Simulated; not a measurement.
# CrPdO2 (R-3m): settings compared

The runs below take CrPdO2 through relaxation of cell and atoms, with RPBE+D3(BJ), revPBE+D3(BJ), RPBE+D4.

All numbers are computed with an electronic-structure code; they aren't measurements. Logs are shortened: lines on timing, memory, paths and dates and some standing lists are left out, and cuts for length are marked.

## (1) The structure

It takes space group R-3m (No. 166, trigonal). Conventional cell: a = 2.944 Å, b = 2.944 Å, c = 18.058 Å, α = 90.00°, β = 90.00°, γ = 120.00°. Around Pd (site symmetry -3m) lie 2 O at 2.01 Å. Around Cr (site symmetry -3m) lie 6 O at 1.97 Å. O (site symmetry 3m) has 3 Cr at 1.97 Å and 1 Pd at 2.01 Å as nearest neighbours.

The cell is a database's computed one.

## (2) Relaxation of cell and atoms, RPBE+D3(BJ), collinear spin, ferromagnetic start

The input, input.yaml:

```yaml
crystal:
  lattice:
    - [1.4720562901, 0.8498920953, 6.0193976397]
    - [-1.4720562901, 0.8498920953, 6.0193976397]
    - [0.0, -1.6997841907, 6.0193976397]
  atoms:
    - { symbol: Pd, position: [0.0, 0.0, 0.0] }
    - { symbol: Cr, position: [0.5, 0.5, 0.5], spin: 3.0 }
    - { symbol: O, position: [0.11132591, 0.11132591, 0.11132591] }
    - { symbol: O, position: [0.88867409, 0.88867409, 0.88867409] }
hamiltonian:
  xc: rpbe
  pseudopotentials: { kind: paw }
  dispersion: d3bj
magnetization:
  spin_polarized: true
kpoints:
  mp_grid: { grid: [10, 10, 10] }
scf:
  occupations: { method: fermi_dirac, width: 0.05 }
output:
  forces: true
  stress: true
relax:
  f_tol: 0.01
  max_steps: 40
  cell: { stress_tol: 0.05 }
```

Potentials or basis: built-in PAW.

Command:

```sh
$ dft run input.yaml --threads 2 --pin off --max-ram 5632MiB --backend cpu --events-out ev --progress --plain --runs-dir out
```

Output:

```text
Warning: RAYON_NUM_THREADS=2 ignored (pool sized by the plan → 2); use --threads N
basis.fft_grid_basis auto: the FFT boxes are laid along the combinations [[1, 0, -1], [0, 1, -1], [0, 0, 1]] of the cell's own vectors, 2.944, 2.944 and 6.255 Å long. The dense box has 20×20×45 points. Along the cell's own vectors, as sized, it would have 45×45×45, 5.06 times as many. Of the 12 symmetry operations that the crystal satisfies within crystal.symmetry.tolerance (time reversal apart; of a slab, those that keep its plane) the dense box along the cell's own vectors carries 12, and the one as laid loses 8 of those. basis.fft_grid_basis: typed keeps the cell's own vectors: state it where this run's energies or levels are differenced outside the engine with another run's, or held beside a run that keeps those vectors.
Engine: dft, x86_64-unknown-linux-gnu
Pseudopotentials: kind: paw
Pseudopotential: Pd, paw, valence charge 18, recommended cutoff 420 eV (normal), Pd.paw
Pseudopotential: Cr, paw, valence charge 14, recommended cutoff 420 eV (normal), Cr.paw
Pseudopotential: O, paw, valence charge 6, recommended cutoff 420 eV (normal), O.paw
Functional definition: RPBE
  parameter kappa = 0.804
  parameter beta = 0.06672455060314922
  exchange = rpbe_x(kappa = kappa, mu = beta*pi^2/3)
  correlation = pbe_c(beta = beta)
Crystal: 4 atoms, lattice volume = 45.185 Å³
Basis set: ecut = 420 eV, 885 PW (Γ), FFT grids on a1−a3, a2−a3, a3, exchange–correlation on 40×40×90 points (8 copies of the dense FFT grid, shifted against one another)
Bands: 29, of which v1, the nominal top of the filled ones, is band 22 counted from 1 (21 counted from 0)
Symmetry: 12 space group operations
Space group: R-3m (ITA 166), of the structure as read, at distance tolerance 3.6e-5 Å
Magnetic group: BNS 166.97 (UNI 1327), of the structure as read, at distance tolerance 3.6e-5 Å
k-points: 116 of 1000
Non-local potential: Pd, projectors of the file, l = 0: 2, l = 1: 2, l = 2: 2, l = 3: 1
Non-local potential: Cr, projectors of the file, l = 0: 3, l = 1: 2, l = 2: 3, l = 3: 1
Non-local potential: O, projectors of the file, l = 0: 2, l = 1: 2, l = 2: 1
PAW form: soft (Blöchl's): semilocal exchange-correlation on the pseudo side does not see the compensation charge
PAW frozen core: Pd, regenerated for the run's functional, and the local potential with it (the file was generated under x = pbe(κ = 0.804, μ = 0.2195149727645171), c = pbe(β = 0.06672455060314922))
PAW frozen core: Cr, regenerated for the run's functional, and the local potential with it (the file was generated under x = pbe(κ = 0.804, μ = 0.2195149727645171), c = pbe(β = 0.06672455060314922))
PAW frozen core: O, regenerated for the run's functional, and the local potential with it (the file was generated under x = pbe(κ = 0.804, μ = 0.2195149727645171), c = pbe(β = 0.06672455060314922))
PAW one-centre angular grid: Pd, 590 points (default); XC on 64 Gauss nodes
PAW one-centre angular grid: Cr, 590 points (default); XC on 64 Gauss nodes
PAW one-centre angular grid: O, 110 points (default); XC on 64 Gauss nodes
Initial density: superposition of atomic densities (chi_scale 0.1, normalization cell, long waves kept (reshape's long-wave potential 0.23 eV rms))
Starting moments: Σ|m| = 3 μB on 1 of 4 sites
Initial wavefunctions: pseudopotential atomic-orbital guess
Functional: x = rpbe, c = pbe(β = 0.06672455060314922)
SCF iter   1: F=—  HF=-11507.263939 eV  |F-HF|=—  |Δ(HF+E_count)|=         —  Δρ=6.95e-2 (↑6.95e-2 ↓5.46e-2)  dr2=6.34e0  dr2_m=2.98e-1  M=2.752 μB ∫|m|=2.996 μB  β_m=0.30  ethr=3.10e-3  ⟨swp⟩=5.6  Hψ=24253  notcnv=0
Mixer restart at iter 1: flushing history
preconditioner: auto → Kerker (q_TF=auto, 2.716 Å⁻¹)  [metal: Δε(μ)=0.032 eV  Ē_g=10.461 eV  σ=0.050 eV  W_gap=0.16  n_scr=16 (ndim 8)  ℏωp=29.2 eV  f_vac=0.000  D(μ)=1.18/eV (n_scr^D=4)]
spin=Collinear: Kerker preconditioning applied to the charge; magnetization (m = ρ↑ − ρ↓) channel mixes plain (no charge-response kernel on spin).
SCF iter   2: F=—  HF=-11506.542681 eV  |F-HF|=—  |Δ(HF+E_count)|=   7.21e-1  Δρ=4.03e-2 (↑4.03e-2 ↓3.47e-2)  dr2=1.35e0  dr2_m=1.73e-1  M=2.823 μB ∫|m|=3.022 μB  β_m=0.46  ethr=3.10e-3  ⟨swp⟩=2.1  Hψ=11203  notcnv=0  defer=187
[... 83 lines left out ...]
SCF iter   4: F=—  HF=-11506.465160 eV  |F-HF|=—  |Δ(HF+E_count)|=   3.56e-6  Δρ=4.82e-5 (↑3.04e-5 ↓4.82e-5)  dr2=7.29e-7  dr2_m=3.53e-7  M=2.797 μB ∫|m|=2.917 μB  β_m=0.58  ethr=1.26e-8  ⟨swp⟩=1.5  Hψ=6878  notcnv=0
SCF iter   5: F=—  HF=-11506.465170 eV  |F-HF|=—  |Δ(HF+E_count)|=   9.40e-6  Δρ=1.81e-5 (↑9.89e-6 ↓1.81e-5)  dr2=3.61e-7  dr2_m=2.57e-8  M=2.797 μB ∫|m|=2.917 μB  β_m=0.79  ethr=1.66e-9  ⟨swp⟩=2.4  Hψ=11774  notcnv=0
SCF iter   6: F=—  HF=-11506.465172 eV  |F-HF|=—  |Δ(HF+E_count)|=   1.85e-6  Δρ=4.85e-6 (↑4.29e-6 ↓4.85e-6)  dr2=4.91e-8  dr2_m=1.76e-9  M=2.797 μB ∫|m|=2.917 μB  β_m=0.70  ethr=8.21e-10  ⟨swp⟩=2.5  Hψ=11908  notcnv=0
SCF iter   7: F=-11506.465172 eV  HF=-11506.465172 eV  |F-HF|=9.85e-9  |Δ(HF+E_count)|=   1.56e-8  Δρ=3.29e-6 (↑3.29e-6 ↓1.41e-6)  dr2=1.13e-8  dr2_m=7.31e-10  M=2.797 μB ∫|m|=2.917 μB  ethr=1.12e-10  ⟨swp⟩=2.0  Hψ=21929  notcnv=0
SCF 6 converged in 7 iterations: F = -11506.465172 eV  dr2 = 1.13e-8
relax step   6: F+E_penalty+E_count = -11506.46517163 eV  Δ(F+E_penalty+E_count) = -2.642e-4 eV  max|allowed force component| = 2.004e-4 eV/Å  Δτ_max = 0.0003 Å  P = +0.009 GPa  Ω = 42.206 Å³  energy of the carried Pulay correction = +2.138e-4 eV  (7 SCF iters, dr2 threshold 2.27e-7 eV, accepted)
iter 1 solved again at ethr=3.46e-8 eV; its pass at ethr=3.10e-3 eV (dr2=1.52e-5 eV) is discarded
SCF iter   1: F=—  HF=-11506.464952 eV  |F-HF|=—  |Δ(HF+E_count)|=         —  Δρ=7.27e-6 (↑7.27e-6 ↓6.33e-6)  dr2=2.33e-8  dr2_m=1.91e-9  M=2.797 μB ∫|m|=2.917 μB  β_m=0.65  ethr=3.46e-8  ⟨swp⟩=3.7  Hψ=43567  notcnv=0
preconditioner: auto → none  [metal: Δε(μ)=0.065 eV  Ē_g=11.095 eV  σ=0.050 eV  W_gap=0.30  n_scr=4 (ndim 8)  ℏωp=30.2 eV  f_vac=0.003  D(μ)=1.29/eV (n_scr^D=4)]
SCF iter   2: F=—  HF=-11506.464952 eV  |F-HF|=—  |Δ(HF+E_count)|=   4.27e-7  Δρ=1.12e-5 (↑1.12e-5 ↓5.93e-6)  dr2=1.76e-7  dr2_m=7.79e-9  M=2.797 μB ∫|m|=2.917 μB  β_m=0.30  ethr=5.30e-11  ⟨swp⟩=2.3  Hψ=12143  notcnv=0
SCF iter   3: F=—  HF=-11506.464952 eV  |F-HF|=—  |Δ(HF+E_count)|=   2.24e-8  Δρ=3.43e-6 (↑3.43e-6 ↓3.33e-6)  dr2=4.88e-9  dr2_m=2.42e-10  M=2.797 μB ∫|m|=2.917 μB  β_m=0.34  ethr=5.30e-11  ⟨swp⟩=2.1  Hψ=9783  notcnv=0
SCF iter   4: F=—  HF=-11506.464952 eV  |F-HF|=—  |Δ(HF+E_count)|=   6.03e-9  Δρ=1.06e-6 (↑1.04e-6 ↓1.06e-6)  dr2=4.83e-10  dr2_m=3.47e-11  M=2.797 μB ∫|m|=2.917 μB  β_m=0.41  ethr=1.11e-11  ⟨swp⟩=2.0  Hψ=8704  notcnv=0
SCF iter   5: F=—  HF=-11506.464952 eV  |F-HF|=—  |Δ(HF+E_count)|=  7.89e-10  Δρ=6.21e-7 (↑6.21e-7 ↓5.27e-7)  dr2=1.34e-10  dr2_m=1.63e-11  M=2.797 μB ∫|m|=2.917 μB  β_m=0.50  ethr=1.10e-12  ⟨swp⟩=2.7  Hψ=11319  notcnv=0
SCF iter   6: F=—  HF=-11506.464952 eV  |F-HF|=—  |Δ(HF+E_count)|=  5.09e-10  Δρ=1.71e-7 (↑1.46e-7 ↓1.71e-7)  dr2=3.54e-11  dr2_m=3.35e-12  M=2.797 μB ∫|m|=2.917 μB  β_m=0.71  ethr=1.00e-12  ⟨swp⟩=2.4  Hψ=9713  notcnv=0
SCF iter   7: F=—  HF=-11506.464952 eV  |F-HF|=—  |Δ(HF+E_count)|=  1.24e-10  Δρ=1.37e-7 (↑1.37e-7 ↓1.02e-7)  dr2=1.83e-11  dr2_m=1.14e-12  M=2.797 μB ∫|m|=2.917 μB  β_m=0.60  ethr=1.00e-12  ⟨swp⟩=1.5  Hψ=7217  notcnv=0
SCF iter   8: F=—  HF=-11506.464952 eV  |F-HF|=—  |Δ(HF+E_count)|=  7.28e-12  Δρ=1.59e-7 (↑1.59e-7 ↓8.65e-8)  dr2=4.44e-11  dr2_m=9.92e-13  M=2.797 μB ∫|m|=2.917 μB  β_m=0.76  ethr=1.00e-12  ⟨swp⟩=1.0  Hψ=6728  notcnv=0
SCF iter   9: F=-11506.464952 eV  HF=-11506.464952 eV  |F-HF|=0.00e0  |Δ(HF+E_count)|=  3.64e-12  Δρ=2.98e-8 (↑2.98e-8 ↓1.73e-8)  dr2=1.57e-12  dr2_m=3.98e-14  M=2.797 μB ∫|m|=2.917 μB  ethr=1.00e-12  ⟨swp⟩=2.0  Hψ=16880  notcnv=0
SCF 7 converged in 9 iterations: F = -11506.464952 eV  dr2 = 1.57e-12
relax step   7: F+E_penalty+E_count = -11506.46495196 eV  Δ(F+E_penalty+E_count) = +2.197e-4 eV  max|allowed force component| = 2.462e-4 eV/Å  Δτ_max = 0.0000 Å  P = +0.003 GPa  Ω = 42.206 Å³  stress off target by 6.56e-3 GPa  SCF on the basis re-selected at this cell (its energy is not comparable with the rows above)  (9 SCF iters)
basis re-selected at this cell: Δ(F+E_penalty+E_count) = +2.197e-4 eV, ΔP = -0.006 GPa vs the last step (what re-selecting the basis moved, of the pressure what is left beyond the Pulay correction that the steps carried, after the strain that the cell walked since its last selection, with what the two solves' SCF thresholds leave and, on support functions, any second-order correction that the steps lacked; it is no measure of the basis error at this ecutwfc). This SCF's stress stands 6.56e-3 GPa from its target on what of the cell is left free (relax.cell.stress_tol is 5.00e-2 GPa) and its largest allowed force component is 2.46e-4 eV/Å (relax.f_tol is 1.00e-2 eV/Å): within both
SCF converged after 9 iterations
Magnetization: 2.7970 μB (23.3985 up, 20.6015 down)
Absolute magnetization: 2.9177 μB (∫|ρ↑−ρ↓|, with the PAW one-centre terms)
Spin contamination: 0.1260 ħ² per cell (⟨S²⟩ above its minimum at these occupations)
Per-site moments (μB) at R_I (Å): [(-0.01999935099491541, 0.81660321491169), (2.253657946036634, 0.79774103174041), (0.017584319593283097, 0.7977410317404103), (0.017584319593283198, 0.79774103174041)]
Free energy (F): -11506.464952 eV
Harris-Foulkes:  -11506.464952 eV  (|F-HF|=0.00e0)
Internal energy: -11506.453396 eV  (E = F + TS)
E sigma→0 (E₀):  -11506.459174 eV
Entropy (-TS):   -0.011556 eV (-2.889 meV/atom)
Fermi energy:    15.308513 eV
--- Per-component energies (eV) ---
  E_band       = -371.238986
  E_kinetic    = 1211.025998
  E_local      = -4024.802276  (includes V_loc(G=0)·N_el)
  E_nonlocal   = 392.841944
  E_hartree    = 1633.780348
  E_xc         = -456.636528
  E_vxc        = -577.930554  (∫ρ·V_xc dr)
  E_paw        = -5278.564551  (= ΣΔE_a)
  E_vpaw       = -639.940488  (= ΣTr[D̂ρ^β])
  E_aug_tail   = 0.005725  (compensation charges beyond the density's cutoff)
  E_ewald      = -4978.782204
  E_disp       = -5.120432  (pairwise vdW)
  E_core_change = -0.201421  (= ΣΔE_core)
  E_smearing   = -0.011556  (= −TS)
  E_closure    = 0.000000  (closes the sum)
  Σ components = -11506.464952   (vs F -11506.464952, Δ=0.00e0)
--- Forces (eV/Å), atoms counted from 1 ---
  atom   1  Pd    -0.00000000     0.00000000    -0.00000000
  atom   2  Cr     0.00000000     0.00000000    -0.00000000
  atom   3  O     -0.00000000     0.00000000    -0.00024618
  atom   4  O      0.00000000    -0.00000000     0.00024618
  max |Σ_I F_I| component: 9.25e-18 eV/Å
--- Stress (GPa, compression-positive) ---
        0.001487       0.000000      -0.000000
        0.000000       0.001487      -0.000000
       -0.000000      -0.000000       0.006560
  P = ⅓ Tr σ = 0.0032 GPa (0.032 kbar)
--- Relaxed structure (5 steps of the walk, 5 accepted, 2 SCFs on fresh bases) ---
  F+E_penalty+E_count = -11506.46495196 eV   max|allowed force component| = 2.462e-4 eV/Å   (the final SCF, on the basis selected at the relaxed cell)
  cell:  # Å, volume = 42.2058 Å³
    - [1.4268120161389508, 0.8237703015842451, 5.984773390693602]
    - [-1.4268120161389508, 0.8237703015842451, 5.984773390693602]
    - [1.345797644350602e-33, -1.647540603218202, 5.984773390686758]
  atoms:
    - { symbol: Pd, position: [-6.003935041304554e-21, -6.003935041303741e-21, -6.003935041127326e-21] }
    - { symbol: Cr, position: [0.5000000000000001, 0.5000000000000001, 0.5000000000000001] }
    - { symbol: O, position: [0.1102600454034901, 0.1102600454034901, 0.11026004540349009] }
    - { symbol: O, position: [0.8897399545965099, 0.8897399545965099, 0.88973995459651] }
```

Run time: 55 s. Hardware: 2 threads of Intel Xeon Platinum 8375C at 2.90GHz (Ice Lake), shared host; peak memory 0.58 GiB.

Results:

```
Free energy                            : -11506.4650 eV
Relaxed volume                         : 10.55 Å³/atom
Relaxed cell                           : a = 6.207 Å, b = 6.207 Å, c = 6.207 Å, α = 26.58°, β = 26.58°, γ = 26.58°
Space group after relaxing (to 0.05 Å) : R-3m (No. 166)
Energy gained by relaxing              : 30.7 meV/atom
Ionic steps                            : 7
Pressure after relaxing                : 0.0 GPa
Net moment                             : 2.80 μB per cell
Absolute moment                        : 2.92 μB per cell
Site moments                           : Pd -0.02; Cr +2.25; O +0.02 μB
```

The path:
| step | energy change (eV) | largest force (eV/Å) | volume (Å³) |
| --- | --- | --- | --- |
| 1 | 0.0000 | 0.0770 | 45.18 |
| 2 | -0.1196 | 0.1970 | 42.90 |
| 3 | -0.1301 | 0.0387 | 42.22 |
| 4 | -0.1301 | 0.0047 | 42.26 |
| 5 | -0.1227 | 0.0048 | 42.26 |
| 6 | -0.1230 | 0.0002 | 42.21 |
| 7 | -0.1228 | 0.0002 | 42.21 |

Final structure:
```
Pd Cr O
1.0
     1.42681    0.82377    5.98477
    -1.42681    0.82377    5.98477
     0.00000   -1.64754    5.98477
Pd Cr O
1 1 2
Direct
  0.00000 0.00000 0.00000
  0.50000 0.50000 0.50000
  0.11026 0.11026 0.11026
  0.88974 0.88974 0.88974
```

Caveat: the plane-wave basis is chosen anew once the cell has moved, so the energies of steps on either side of that aren't comparable; the pressure holds a Pulay correction of +0.6 GPa for the finite cutoff; a cell with one magnetic atom can't hold antiferromagnetic order, which such compounds often take; the PAW data sets come from PBE, with cores solved anew for the run's functional, which leaves a small shift of forces and pressure.

## (3) Relaxation of cell and atoms, revPBE+D3(BJ), collinear spin, ferromagnetic start

input.yaml, as its differences from that of step 2:

```diff
@@ -11,3 +11,3 @@
 hamiltonian:
-  xc: rpbe
+  xc: revpbe
   pseudopotentials: { kind: paw }
```

Potentials or basis: built-in PAW.

Command:

```sh
$ dft run input.yaml --threads 2 --pin off --max-ram 5632MiB --backend cpu --events-out ev --progress --plain --runs-dir out
```

Wall time 50 s (2 threads of Intel Xeon Platinum 8375C at 2.90GHz (Ice Lake), shared host); peak memory 0.58 GiB.

The run converged. Its results:

* Free energy: -11499.3661 eV
* Relaxed volume: 11.25 Å³/atom
* Relaxed cell: a = 6.268 Å, b = 6.268 Å, c = 6.268 Å, α = 27.08°, β = 27.08°, γ = 27.08°
* Space group after relaxing (to 0.05 Å): R-3m (No. 166)
* Energy gained by relaxing: 0.3 meV/atom
* Ionic steps: 5
* Pressure after relaxing: 0.0 GPa
* Net moment: 2.81 μB per cell
* Absolute moment: 2.96 μB per cell
* Site moments: Pd -0.02; Cr +2.31; O +0.00 μB

Step by step:
| step | energy change (eV) | largest force (eV/Å) | volume (Å³) |
| --- | --- | --- | --- |
| 1 | 0.0000 | 0.1043 | 45.18 |
| 2 | -0.0015 | 0.0624 | 45.06 |
| 3 | -0.0018 | 0.0015 | 45.03 |
| 4 | -0.0019 | 0.0001 | 45.02 |
| 5 | -0.0012 | 0.0002 | 45.02 |

Final structure:
```
CELL_PARAMETERS angstrom
1.46753 0.84728 6.03444
-1.46753 0.84728 6.03444
0.00000 -1.69456 6.03444
ATOMIC_POSITIONS crystal
Pd 0.00000 0.00000 0.00000
Cr 0.50000 0.50000 0.50000
O 0.11139 0.11139 0.11139
O 0.88861 0.88861 0.88861
```

Caveat: the plane-wave basis is chosen anew once the cell has moved, so the energies of steps on either side of that aren't comparable; the pressure holds a Pulay correction of +0.6 GPa for the finite cutoff; a cell with one magnetic atom can't hold antiferromagnetic order, which such compounds often take; the PAW data sets come from PBE, with cores solved anew for the run's functional, which leaves a small shift of forces and pressure.

(Part 1 of 2 ends here.)
